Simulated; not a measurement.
YSb:

```xyz
2
Lattice="0.0000 3.0950 3.0950 3.0950 0.0000 3.0950 3.0950 3.0950 0.0000" Properties=species:S:1:pos:R:3 pbc="T T T"
Sb    0.0000    0.0000    0.0000
Y     3.0950    3.0950    3.0950
```

Program: an electronic-structure code. Alike in all runs: potentials or basis built-in PAW; cell as given; cutoff (eV) 420; smearing fermi-dirac 0.05 eV. Hardware: 2 threads of Arm Neoverse V1, on a shared host.

**Question.** Order these runs on this cell by their wall time, lowest first.
A. task projected density of states; level LDA; spin off; k mesh 4 × 4 × 4; mesh quality coarse
B. task band structure; level PBEsol; spin off; k mesh 8 × 8 × 8; points for each segment of the path 14; mesh quality not flagged
C. task projected density of states; level HSE06; spin off; k mesh 4 × 4 × 4; mesh quality coarse
D. task band structure; level PBEsol; spin SOC, no magnetisation; k mesh 8 × 8 × 8; points for each segment of the path 14; mesh quality not flagged

**Answer.** A (0.95 s), B (4 s), C (12 s), D (35 s).

Caveats: some runs use coarse meshes; the density of states is complete only up to the lowest level of the last band computed (some runs).

Not every run made on this cell is shown here.
